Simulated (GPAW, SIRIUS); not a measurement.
Given: the input of a run of SIRIUS 7.12.0 on TaRu. Atoms were shifted at random by some hundredths of an Å from the given cell, which wasn't relaxed again for these runs. The cell comes from a database or a generator and needn't be the stable form of this composition.

sirius.json

```json
{
  "control": {
    "processing_unit": "cpu",
    "verbosity": 2,
    "num_bands_to_print": 23,
    "print_forces": true,
    "print_stress": true
  },
  "parameters": {
    "electronic_structure_method": "pseudopotential",
    "xc_functionals": ["XC_GGA_X_PBE_SOL", "XC_GGA_C_PBE_SOL"],
    "gk_cutoff": 9.2,
    "pw_cutoff": 18.4,
    "ngridk": [10, 10, 7],
    "shiftk": [0, 0, 0],
    "smearing": "fermi_dirac",
    "smearing_width": 0.0018374661,
    "num_bands": 23,
    "num_mag_dims": 0,
    "num_dft_iter": 100,
    "energy_tol": 1e-08,
    "density_tol": 1e-06
  },
  "iterative_solver": {
    "type": "davidson",
    "min_tolerance": 1e-10
  },
  "mixer": {
    "type": "anderson",
    "beta": 0.7,
    "max_history": 8
  },
  "settings": {
    "tol_ne": 1e-10,
    "pseudo_grid_cutoff": 6.5
  },
  "unit_cell": {
    "lattice_vectors": [
      [3.125837556718, -4.425007259863, 0.0],
      [3.125837556718, 4.425007259863, 0.0],
      [0.0, 0.0, 7.865839484843]
    ],
    "atom_coordinate_units": "lattice",
    "atom_types": ["Ta", "Ru"],
    "atom_files": {
      "Ta": "Ta.json",
      "Ru": "Ru.json"
    },
    "atoms": {
      "Ta": [
        [0.508285, 0.509398, 0.495954]
      ],
      "Ru": [
        [0.010428, -0.022121, -0.013838]
      ]
    }
  }
}
```

Potentials or basis: PseudoDojo 0.4.1 PBEsol standard (scalar relativistic).

Command:

```bash
$ upf_to_json Ta.upf
$ upf_to_json Ru.upf
$ OMP_NUM_THREADS=1 sirius.scf --input=sirius.json --output=out.json --task=0
```

**Question.** Set up the same calculation for GPAW 26.7.0 (ASE script). Potentials or basis there: PAW data sets generated for this functional, cutoff 600 eV.

**Answer.** As run (cutoffs and basis follow the program's own potentials, and thresholds, step limits or extra output files can differ):

File run.py:

```python
from ase import Atoms
from ase.dft.bandgap import bandgap
from ase.io import write
from ase.units import GPa
from gpaw import GPAW, PW, setup_paths

setup_paths.insert(0, '.')

atoms = Atoms(['Ta', 'Ru'],
              cell=[[1.654122, -2.341613, 0.0],
                    [1.654122, 2.341613, 0.0],
                    [0.0, 0.0, 4.162423]],
              scaled_positions=[[0.508285, 0.509398, 0.495954],
                                [0.010428, -0.022121, -0.013838]],
              pbc=True)

calc = GPAW(mode=PW(600),
            xc='PBEsol',
            kpts={'size': (10, 10, 7), 'gamma': True},
            occupations={'name': 'fermi-dirac', 'width': 0.05},
            nbands=28,
            convergence={'density': 1e-05, 'energy': 1e-05},
            maxiter=150,
            txt='gpaw.txt')
atoms.calc = calc
energy = atoms.get_potential_energy()
forces = atoms.get_forces()
stress = atoms.get_stress()
calc.write('gs.gpw')
write('result.traj', atoms)
print(f'Energy: {energy:.6f} eV')
print('Forces (eV/A):')
print(forces.round(4))
print('Stress (GPa):', (stress / GPa).round(3))
print('Fermi level:', round(calc.get_fermi_level(), 4), 'eV')
print(f'Gap: {bandgap(calc)[0]:.4f} eV, direct: {bandgap(calc, direct=True)[0]:.4f} eV')
```

Potentials or basis: PAW data sets generated in the run's folder for this functional, pw.

Run with:

```sh
$ gpaw-setup -f PBEsol Ru Ta
$ OMP_NUM_THREADS=1 python run.py
```

Both were run:

|  | SIRIUS | GPAW |
| --- | --- | --- |
| Pressure | -8.2 GPa | -8.2 GPa |
| Largest force | 0.510 eV/Å | 0.513 eV/Å |

Pressure is positive in compression.

Wall times with 2 atoms in the input: PBEsol single point in GPAW, 4.2 min on one thread of Arm Neoverse V1. The hosts were shared, so the times are rough.
